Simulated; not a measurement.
CdTe: strain energy, fitted

CdTe, P6_3mc, a = 4.584 Å, c = 7.519 Å. This isn't the usual stable structure of the compound. The program: PBEsol, PAW, 420 eV, Γ-centred 6×6×4 mesh on 4 atoms, Gaussian smearing 0.02 eV; no spin polarisation. Series: uniaxial strain along c, with a, b and atoms relaxed; x is the strain in per cent. y is the free energy over the unstrained cell, V0 = 34.214 Å³/atom.

```
x (%) y (meV/atom)
 -6.0             ?
 -4.0          8.82
 -2.0          2.12
  0.0          0.00
  2.0          2.49
  4.0          9.57
  6.0         21.12
```

Problem. Fit y = c2 x² + c3 x³ to the other rows, turn c2 into a modulus, and predict the missing energy.

Solution. Least squares on the rows shown. y = 0.56819 x² + 0.0035402 x³. In eV per unit strain² c2 is 5.682; this is Young's modulus along the axis (E = ½ Y V0 ε²): 2 × 5.682 × 160.2 / (34.214) = 53 GPa. The unstrained cell keeps some stress along the strain, worth a slope of 0.14 meV/atom per %, which the form leaves out. With a term in x⁴ added, the coefficient of x² becomes 0.5917, 4 % more, which shows how far this figure hangs on the form. At x = -6.0 the fit asked for gives 19.69 meV/atom. The run gave 19.97 meV/atom, so the fit is 0.28 meV/atom too low, within twice the rms miss on the fitted rows (0.16 meV/atom).

Cost: 14 of the runs behind this (inputs of 4 atoms) took 8.1 to 35 s of wall time each (median 17 s), on one thread of AMD EPYC 9R45 (Zen 5) or Arm Neoverse V1. For example: PBEsol single point, 12 s; PBEsol cell relaxation (6 runs), 21 to 28 s each. This isn't a like-for-like benchmark. The hosts were shared, so the times are rough. The program was a development build.
